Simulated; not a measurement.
BN: energy along a strain

BN, F-43m, a = 3.625 Å. The compound has several low-lying forms, and this is one of them. The program: PBE, PAW, 420 eV, Γ-centred 12×12×12 mesh on 2 atoms, Gaussian smearing 0.05 eV; no spin polarisation. Cell vectors (Å): 0.000 1.812 1.812; 1.812 0.000 1.812; 1.812 1.812 0.000. The cell is strained by x per cent times the pattern (0 0 1 0 0 0) in the order xx yy zz yz xz xy (engineering shears), with fractional coordinates held. y is the free energy over the start, V0 = 5.953 Å³/atom.

```tsv
x (%)	y (meV/atom)
-6.00	54.31
-4.50	30.16
-3.00	13.19
-1.50	3.20
0.00	0.00
1.50	3.11
3.00	12.61
4.50	28.18
5.25	38.20
6.00	?
```

Task: Fit y = c2 x² + c3 x³ to the other rows, get the stiffness along the pattern, and predict the missing energy.

Result: Least squares on the rows shown. y = 1.4417 x² − 0.010958 x³. The clamped-ion stiffness p·C·p = 2 × 14.42 eV × 160.2 / 5.953 Å³ = 776 GPa, which is C33 in these axes (C11 of the cubic crystal). At x = 6.00 the fit asked for gives 49.53 meV/atom. The run gave 49.63 meV/atom, so the fit is 0.10 meV/atom too low, within twice the rms miss on the fitted rows (0.06 meV/atom).

Cost: 10 runs of about 0.29 core-minutes in all, on Arm Neoverse V2 (shared hosts).